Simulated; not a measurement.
# Ti2Pd (I4/mmm): single point with HF

Aim: the single point of Ti2Pd with HF.

All numbers are computed with an electronic-structure code; they aren't measurements. Logs are shortened: lines on timing, memory, paths and dates and some standing lists are left out, and cuts for length are marked.

**1. Starting point**

The structure is tetragonal, space group I4/mmm (No. 139). The conventional cell has a = 3.090 Å, b = 3.090 Å, c = 10.054 Å, α = 90.00°, β = 90.00°, γ = 90.00°. Pd (site symmetry 4/mmm) is surrounded by 8 Ti at 2.71 Å and 4 Pd at 3.09 Å. Around Ti (site symmetry 4mm) lie 4 Pd at 2.71 Å and 8 Ti at 2.84 to 3.09 Å.

**2. Single point, HF**

File input:

```
crystal:
  lattice:
    - [-1.545, 1.545, 5.027]
    - [1.545, -1.545, 5.027]
    - [1.545, 1.545, -5.027]
  atoms:
    - { symbol: Pd, position: [0.0, 0.0, 0.0] }
    - { symbol: Ti, position: [0.66, 0.66, 0.0] }
    - { symbol: Ti, position: [0.34, 0.34, 0.0] }
hamiltonian:
  xc: hf
  pseudopotentials: { kind: paw }
kpoints:
  mp_grid: { grid: [6, 6, 6] }
scf:
  occupations: { method: fermi_dirac, width: 0.05 }
output:
  forces: true
  stress: true
  eigenvalues: true
```

Potentials or basis: built-in PAW.

Output:

```text
Warning: output.stress: scf.convergence.dr2_threshold = 1e-7 eV (the SCF's general default) is looser than the 3e-10 eV advised for a printed stress (1e-10 eV for each atom of the cell: 3). What an SCF threshold leaves in a stress goes as its square root, and in the free energy as the threshold itself, and one threshold admits the most on a small cell: of the crystals measured, under no hybrid functional and no lock of the moments, on runs that ended without the residual-converged pass, on stresses that held no estimate of that error, the worst erred by over 100 MPa in a component at 1e-7 eV an atom and by under 5 at 1e-10. Set scf.convergence.dr2_threshold to 3e-10 eV or tighter. The threshold is an SCF's pass mark: one that does not reach it within its budget of iterations ends unconverged, or closes short of it on a stop that the run arms, and scf.convergence.dr2_threshold's page says what that costs each kind of run
Warning: output.stress: scf.exx.energy_threshold = 1e-6 eV is looser than the 3e-8 eV advised for a stress under a hybrid functional (1e-8 eV for each atom of the cell: 3). Every SCF of the exchange loop can meet its threshold on dr2 while the loop round them stops early: no threshold on dr2 bounds what that leaves in the stress. Set scf.exx.energy_threshold to 3e-8 eV or tighter. The threshold is the loop's pass mark: a loop that does not reach it within its budget of cycles ends unconverged, and scf.exx.energy_threshold's page has the law
basis.fft_grid_basis auto: the FFT boxes are laid along the combinations [[1, 0, 1], [0, 1, 1], [0, 0, 1]] of the cell's own vectors, 3.090, 3.090 and 5.481 Å long. The dense box has 24×24×40 points. Along the cell's own vectors, as sized, it would have 40×40×40, 2.78 times as many. Of the 16 symmetry operations that the crystal satisfies within crystal.symmetry.tolerance (time reversal apart; of a slab, those that keep its plane) the dense box along the cell's own vectors carries 16, and the one as laid loses 12 of those. basis.fft_grid_basis: typed keeps the cell's own vectors: state it where this run's energies or levels are differenced outside the engine with another run's, or held beside a run that keeps those vectors.
GPUs: using 1 of 1 available (devices: 1).
Engine: dft, x86_64-unknown-linux-gnu
Pseudopotentials: kind: paw
Pseudopotential: Pd, paw, valence charge 18, recommended cutoff 420 eV (normal), Pd.paw
Pseudopotential: Ti, paw, valence charge 12, recommended cutoff 420 eV (normal), Ti.paw
Functional definition: HF
  exchange = exact_x
  correlation = 0
device memory: the entry about to start is reckoned to put 0.7 GiB on a device that reports 72.1 GiB free (of which the cap on the GPU budget leaves the run 18.0 GiB)
GPU FFT provider: cuFFT
GPU libraries: cuBLAS 13.8.2, cuFFT 12.4.0, cuSOLVER 12.3.4
Crystal: 3 atoms, lattice volume = 47.998 Å³
Basis set: ecut = 420 eV, 957 PW (Γ), FFT grids on a1+a3, a2+a3, a3
Bands: 26, of which v1, the nominal top of the filled ones, is band 21 counted from 1 (20 counted from 0)
Symmetry: 16 space group operations
Space group: I4/mmm (ITA 139), of the structure as read, at distance tolerance 3.6e-5 Å
k-points: 30 of 216
Non-local potential: Pd, projectors of the file, l = 0: 2, l = 1: 2, l = 2: 2, l = 3: 1
Non-local potential: Ti, projectors of the file, l = 0: 3, l = 1: 2, l = 2: 3, l = 3: 1
PAW form: soft (Blöchl's): semilocal exchange-correlation on the pseudo side does not see the compensation charge
PAW frozen core: Pd, regenerated for the run's functional, and the local potential with it (the file was generated under x = pbe(κ = 0.804, μ = 0.2195149727645171), c = pbe(β = 0.06672455060314922))
PAW frozen core: Ti, regenerated for the run's functional, and the local potential with it (the file was generated under x = pbe(κ = 0.804, μ = 0.2195149727645171), c = pbe(β = 0.06672455060314922))
PAW one-centre angular grid: Pd, 590 points (default); XC on 64 Gauss nodes
PAW one-centre angular grid: Ti, 590 points (default); XC on 64 Gauss nodes
Initial density: superposition of atomic densities (neutral atoms: chi_scale 0, normalization atom), corrected by the library's trained network
Initial wavefunctions: pseudopotential atomic-orbital guess
GPU buffer pool allocated for 23040 grid points (all kernels)
GPU transforms: local potential and band sums: pruned to the plane-wave sphere, on 24×24×40
Functional: x = pbe(κ = 0.804, μ = 0.2195149727645171), c = none, warm-up for x = 0 pbe(κ = 0.804, μ = 0.2195149727645171) + 1 exact, c = none
SCF iter   1: F=—  HF=-11854.190678 eV  |F-HF|=—  |Δ(HF+E_count)|=         —  Δρ=1.02e-2  dr2=3.32e-2  ethr=1.77e-3  ⟨swp⟩=5.2  Hψ=3022  notcnv=0
preconditioner: auto → Kerker (q_TF=auto, 2.668 Å⁻¹)  [metal: Δε(μ)=0.080 eV  Ē_g=4.153 eV  σ=0.050 eV  W_gap=0.37  n_scr=12 (ndim 8)  ℏωp=22.7 eV  f_vac=0.000  D(μ)=3.13/eV (n_scr^D=32)]
SCF iter   2: F=—  HF=-11854.186484 eV  |F-HF|=—  |Δ(HF+E_count)|=   4.19e-3  Δρ=4.05e-3  dr2=6.29e-3  ethr=7.89e-5  ⟨swp⟩=3.0  Hψ=1756  notcnv=0
SCF iter   3: F=—  HF=-11854.187191 eV  |F-HF|=—  |Δ(HF+E_count)|=   7.07e-4  Δρ=1.70e-3  dr2=1.92e-3  ethr=1.50e-5  ⟨swp⟩=3.0  Hψ=1586  notcnv=0
iter 4 solved again at ethr=1.07e-7 eV; its pass at ethr=4.56e-6 eV (dr2=4.51e-5 eV) is discarded
SCF iter   4: F=—  HF=-11854.187455 eV  |F-HF|=—  |Δ(HF+E_count)|=   2.64e-4  Δρ=2.61e-4  dr2=5.03e-5  ethr=1.07e-7  ⟨swp⟩=5.0  Hψ=3852  notcnv=0
SCF iter   5: F=—  HF=-11854.187459 eV  |F-HF|=—  |Δ(HF+E_count)|=   4.14e-6  Δρ=6.85e-5  dr2=2.21e-6  ethr=1.07e-7  ⟨swp⟩=3.4  Hψ=1590  notcnv=0
SCF iter   6: F=—  HF=-11854.187460 eV  |F-HF|=—  |Δ(HF+E_count)|=   7.22e-7  Δρ=2.83e-5  dr2=3.91e-7  ethr=5.27e-9  ⟨swp⟩=4.9  Hψ=1877  notcnv=0
[... 222 lines left out ...]
SCF iter   7: F=—  HF=-11861.195369 eV  |F-HF|=—  |Δ(HF+E_count)|=   1.44e-7  Δρ=8.73e-6  dr2=6.54e-8  ethr=2.51e-10  ⟨swp⟩=4.9  Hψ=2332  notcnv=0  defer=1
SCF iter   8: F=—  HF=-11861.195369 eV  |F-HF|=—  |Δ(HF+E_count)|=   5.36e-8  Δρ=4.92e-6  dr2=1.67e-8  ethr=9.67e-11  ⟨swp⟩=5.2  Hψ=2314  notcnv=0  defer=1
SCF iter   9: F=—  HF=-11861.195369 eV  |F-HF|=—  |Δ(HF+E_count)|=   1.09e-8  Δρ=6.38e-7  dr2=4.65e-10  ethr=2.44e-11  ⟨swp⟩=5.1  Hψ=2681  notcnv=0
SCF iter  10: F=-11861.195369 eV  HF=-11861.195369 eV  |F-HF|=5.64e-11  |Δ(HF+E_count)|=  2.42e-10  Δρ=2.09e-7  dr2=9.80e-11  ethr=1.60e-12 (applied; sched 1.00e-12)  ⟨swp⟩=4.8  Hψ=2165  notcnv=0
[... 18 lines left out ...]
  Residual-converged pass: ⟨swp⟩=2.8  Hψ=1511  notcnv=0  max |occ|·‖R‖ = 2.7e-7 eV (tolerance 2.7e-7 eV)  dr2=8.74e-11  dr2_onsite=2.11e-12  max |Δocc| = 2.0e-19
hybrid outer 3: dexx = +3.965e-6 eV, tail = 1.11e-7 eV, Δε = 3.68e-3 eV (about 9.41e-4 eV left of the loop's levels), ΔF = 3.60e-3 eV/Å (tail 1.38e-3)
GPU FFT provider: cuFFT
GPU libraries: cuBLAS 13.8.2, cuFFT 12.4.0, cuSOLVER 12.3.4
GPU buffer pool allocated for 23040 grid points (all kernels)
GPU transforms: local potential and band sums: pruned to the plane-wave sphere, on 24×24×40
Exchange kernel: α = 1.0000, full range, Wigner–Seitz truncation, v(0) = 15898.5945 eV·Å³, q-mesh 6×6×6, nearest image of the exchange supercell L = 18.54 Å, pair-density grid 20×20×36, without the augmentation charges, whose exchange is taken in its separable form by FFT convolution over the k-point mesh (the finest that the files' search goes to), smooth part of the exact exchange by density-matrix convolution in up to 4.36 GiB of GPU memory as planned if the GPU has room (build and FFT work areas not counted)
Frozen-core exchange: fock
SCF iter   1: F=—  HF=-11861.195366 eV  |F-HF|=—  |Δ(HF+E_count)|=         —  Δρ=1.38e-6  dr2=2.04e-9  ethr=7.17e-10  ⟨swp⟩=5.7  Hψ=2073  notcnv=0
preconditioner: auto → none  [insulator: Δε(μ)=1.238 eV  Ē_g=12.304 eV  σ=0.050 eV  W_gap=0.75  n_scr=12 (ndim 8)  ℏωp=22.7 eV  f_vac=0.000  D(μ)=0.28/eV (n_scr^D=0)]
SCF iter   2: F=—  HF=-11861.195366 eV  |F-HF|=—  |Δ(HF+E_count)|=   5.37e-9  Δρ=9.77e-7  dr2=3.46e-10  ethr=1.58e-12 (applied; sched 1.00e-12)  ⟨swp⟩=4.1  Hψ=2230  notcnv=0
SCF iter   3: F=-11861.195366 eV  HF=-11861.195366 eV  |F-HF|=6.00e-11  |Δ(HF+E_count)|=   2.13e-9  Δρ=6.22e-7  dr2=1.30e-10  ethr=1.36e-12 (applied; sched 1.00e-12)  ⟨swp⟩=4.2  Hψ=1843  notcnv=0
SCF 14 converged in 3 iterations: F = -11861.195366 eV  dr2 = 1.30e-10
  Residual-converged pass: ⟨swp⟩=3.0  Hψ=1555  notcnv=0  max |occ|·‖R‖ = 2.6e-7 eV (tolerance 2.7e-7 eV)  dr2=1.30e-10  dr2_onsite=1.13e-11  max |Δocc| = 3.4e-20
hybrid outer 4: dexx = +7.010e-9 eV, tail = 1.72e-9 eV, Δε = 1.38e-4 eV (about 1.55e-4 eV left of the loop's levels), ΔF = 6.29e-5 eV/Å (tail 1.53e-4)
at 15 of the mixer's solves, all of them in the SCFs whose states led to this one, it left a direction of its history that read negative out of its fit and stepped the other way along it
hybrid SCF converged: 4 outer / 50 inner (+0 warm-up), last move |dexx| = 7.01e-9 eV, tail = 1.72e-9 eV
Stability not checked: this state was not tested for a lower state beside it, because the functional holds exact exchange (a hybrid, or Hartree-Fock), whose exchange loop this test does not read (fock_operator; see scf.lower_state_search)
Free energy (F): -11861.195366 eV
Frozen-core exchange: fock
Harris-Foulkes:  -11861.195366 eV  (|F-HF|=6.00e-11)
Internal energy: -11861.193284 eV  (E = F + TS)
E sigma→0 (E₀):  -11861.194325 eV
Entropy (-TS):   -0.002083 eV (-0.694 meV/atom)
Fermi energy:    17.588516 eV
--- Per-component energies (eV) ---
  E_band       = -891.394377
  E_kinetic    = 1060.437010
  E_local      = -3580.078977  (includes V_loc(G=0)·N_el)
  E_nonlocal   = 197.254796
  E_hartree    = 1469.681389
  E_xc         = 0.000000
  E_vxc        = 0.000000  (∫ρ·V_xc dr)
  E_exx        = -666.500591  (= α·E_x^exact, valence–valence)
  E_paw        = -5427.144956  (= ΣΔE_a)
  E_vpaw       = -175.368981  (= ΣTr[D̂ρ^β])
  E_aug_tail   = 0.000420  (compensation charges beyond the density's cutoff)
  E_ewald      = -4911.704493
  E_core_change = -3.137881  (= ΣΔE_core)
  E_smearing   = -0.002083  (= −TS)
  E_closure    = -0.000000  (closes the sum)
  Σ components = -11861.195366   (vs F -11861.195366, Δ=0.00e0)
--- Forces (eV/Å), atoms counted from 1 ---
  atom   1  Pd    -0.00000000     0.00000000    -0.00000000
  atom   2  Ti     0.00000000     0.00000000     1.61189157
  atom   3  Ti    -0.00000000     0.00000000    -1.61189157
  max |Σ_I F_I| component: 6.66e-16 eV/Å
--- Stress (GPa, compression-positive) ---
        5.782763       0.000000      -0.000000
        0.000000       5.782763      -0.000000
       -0.000000      -0.000000      13.048628
  P = ⅓ Tr σ = 8.2047 GPa (82.047 kbar)
--- Band table (eV; the first three rows and the last of 30) ---
  k-point 0: bands = ["-87.8194", "-61.0683", "-60.9279", "-48.1951", "-48.1607", "-48.1607", "-30.8437", "-30.4708", "-30.4708", "-30.3711", "-30.2801", "-30.2801", "4.0263", "6.8500", "7.1093", "9.2058", "9.2058", "9.8950", "11.7630", "13.4701", "19.9449", "22.5205", "22.5205", "22.7585", "23.4550", "23.4550"]
  k-point 1: bands = ["-87.8148", "-61.0379", "-60.9299", "-48.1949", "-48.1833", "-48.1821", "-30.8219", "-30.5649", "-30.5547", "-30.3827", "-30.3139", "-30.3061", "5.5546", "7.4811", "7.8334", "8.5489", "8.6865", "9.2227", "13.3205", "13.7072", "16.0300", "21.9800", "22.1329", "22.6796", "23.0572", "24.0085"]
  k-point 2: bands = ["-87.8096", "-60.9771", "-60.9359", "-48.2358", "-48.2352", "-48.1910", "-30.8349", "-30.7503", "-30.5710", "-30.5046", "-30.3829", "-30.3209", "7.0227", "7.8082", "7.9701", "8.5257", "9.3000", "10.9541", "13.3105", "13.4011", "14.1006", "19.8401", "21.3444", "23.3853", "24.0662", "24.1117"]
  k-point 29: bands = ["-87.8195", "-61.0626", "-60.9345", "-48.1934", "-48.1610", "-48.1610", "-30.7409", "-30.4802", "-30.4687", "-30.4687", "-30.2810", "-30.2810", "5.9991", "6.6601", "6.6937", "7.9283", "9.1616", "9.1616", "9.9064", "14.4524", "21.6749", "21.6749", "21.7858", "21.8170", "24.5062", "25.3476"]
```

Run time: 3.9 min. Hardware: 1 × NVIDIA H100 80GB HBM3 with 2 threads of AMD EPYC 7R13 (Zen 3), shared host; peak memory 3.2 GiB.

Results:

```
Free energy            : -11861.1954 eV
Pressure               : 8.2 GPa
Largest force          : 1.612 eV/Å
Band gap on the k mesh : none (metal or under the smearing width)
```

Forces in eV/Å, atoms in the order of the input:
```
Pd   0.000  0.000  0.000
Ti   0.000  0.000  1.612
Ti   0.000  0.000 -1.612
```

Levels at points of the mesh, in eV from the Fermi level:
| k point | band 18 | band 19 | band 20 | band 21 | band 22 | band 23 | band 24 | band 25 |
| --- | --- | --- | --- | --- | --- | --- | --- | --- |
| (0.00, 0.00, 0.00) | -7.69 | -5.83 | -4.12 | 2.36 | 4.93 | 4.93 | 5.17 | 5.87 |
| (0.00, 0.00, -0.50) | -4.88 | -4.44 | -4.38 | -2.24 | -1.82 | -0.82 | 7.01 | 7.59 |
| (0.00, -0.50, 0.00) | -7.28 | -4.13 | -2.91 | -2.18 | -1.25 | 4.35 | 4.81 | 5.13 |
| (-0.50, -0.50, -0.50) | -8.43 | -7.68 | -3.14 | 4.09 | 4.09 | 4.20 | 4.23 | 6.92 |

Caveat: the k mesh is coarse (spacing up to 0.48 Å⁻¹), so the values aren't converged, least of all with exact exchange; the pressure holds a Pulay correction of +0.8 GPa for the finite cutoff; the PAW data sets come from PBE, with cores solved anew for the run's functional, which leaves a small shift of forces and pressure; forces of over 1 eV/Å show positions far from the minimum, so gaps and moduli don't describe the material at rest; the thresholds are loose for stress.
